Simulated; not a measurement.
Set up this calculation, as the native input.

| Property | Result |
| --- | --- |
| Task | relaxation of cell and atoms |
| Functional | PBEsol |
| Potentials or basis | all-electron LAPW, scalar-relativistic |
| Basis error allowed | 0.001 eV/atom |
| k mesh | 10 × 10 × 8 |
| Occupations | fermi-dirac, width 0.05 eV |
| Spin | collinear spin, ferromagnetic start |
| Starting moments | [1.0, 3.0] μB |
| Target pressure | 30 GPa |

The system is FeNi (Tetrataenite).

```xyz
2
Lattice="2.5330 0.0000 0.0000 0.0000 2.5330 0.0000 0.0000 0.0000 3.5820" Properties=species:S:1:pos:R:3 pbc="T T T"
Ni    1.2665    1.2665    1.7910
Fe    0.0000    0.0000    0.0000
```

One way to write it, as run:

input.yaml

```yaml
crystal:
  lattice:
    - [2.533, 0.0, 0.0]
    - [0.0, 2.533, 0.0]
    - [0.0, 0.0, 3.582]
  atoms:
    - { symbol: Ni, position: [0.5, 0.5, 0.5], spin: 1.0 }
    - { symbol: Fe, position: [0.0, 0.0, 0.0], spin: 3.0 }
kpoints:
  mp_grid: { grid: [10, 10, 8] }
scf:
  occupations: { method: fermi_dirac, width: 0.05 }
hamiltonian:
  xc: pbesol
  pseudopotentials: { kind: all_electron, lapw: { basis_error: 0.001 } }
magnetization:
  spin_polarized: true
output:
  forces: true
  stress: true
relax:
  f_tol: 0.02
  max_steps: 60
  cell: { p_target: 30 }
```

Potentials or basis: all-electron LAPW, scalar-relativistic.

Launch:

```console
$ dft run input.yaml --threads 2 --pin off --max-ram 6144MiB --backend cpu --events-out ev --progress --plain --runs-dir out
```

Results of the run:

```
Relaxed volume                                         : 9.61 Å³/atom
Relaxed cell                                           : a = 2.364 Å, b = 2.364 Å, c = 3.440 Å, α = 90.00°, β = 90.00°, γ = 90.00°
Space group after relaxing (to 0.05 Å)                 : P4/mmm (No. 123)
Energy change on relaxing (the enthalpy is what falls) : +73.3 meV/atom
Ionic steps                                            : 7
Pressure after relaxing                                : 30.0 GPa
Net moment                                             : 2.79 μB per cell
Absolute moment                                        : 2.98 μB per cell
Site moments                                           : Ni +0.63; Fe +2.22 μB
```

Caveat: the volume moved by over 15 %.

It took 7.7 min on 2 threads of Intel(R) Xeon(R) Processor @ 2.50GHz (Skylake/Cascade Lake), on a shared host, peak memory 0.79 GiB.
